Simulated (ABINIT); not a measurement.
## YN in ABINIT: the effect of functional

Crystal: YN.

```
CELL_PARAMETERS angstrom
0.00000 2.64799 2.64799
2.64799 0.00000 2.64799
2.64799 2.64799 0.00000
ATOMIC_POSITIONS crystal
Y 0.00000 0.00000 0.00000
N 0.25000 0.25000 0.25000
```

The cell comes from a database or a generator and needn't be the stable form of this composition.

Alike in all runs:

```yaml
Program: ABINIT 10.8.3 (patched build)
Task: band structure
k_mesh: 9 × 9 × 9
Occupations: fermi-dirac, width 0.05 eV
Spin: no spin polarisation
```

| functional | potentials or basis | cutoff | gap on the mesh (eV) |
| --- | --- | --- | --- |
| LDA | JTH PAW LDA v2.0 | 707 eV | 2.01 |
| PBEsol | JTH PAW PBE v2.0 | 707 eV | 2.00 |
| r2SCAN | JTH PAW PBE v2.0 | 844 eV | ? |
| TB-mBJ | JTH PAW LDA v2.0 | 844 eV | 3.53 |

Question: What does the run with functional r2SCAN give?

Answer: gap on the mesh 2.46 eV.

Caveats: the constant c of TB-mBJ comes from the pseudo density here, which moves gaps by up to 0.3 eV between sets of potentials (some runs).

A k mesh can miss the band edges.

Runs at the PBE level aren't shown here.

Wall times with 2 atoms in the input: LDA band structure, 31 s; PBEsol band structure, 34 s; r2SCAN band structure, 2 min; TB-mBJ band structure, 4 min. They ran on one thread of AMD EPYC 9R45 (Zen 5). Launch command: `abinit run.abi > log 2>&1`. The times give a sense of scale, and aren't a controlled comparison. The hosts were shared with other jobs.
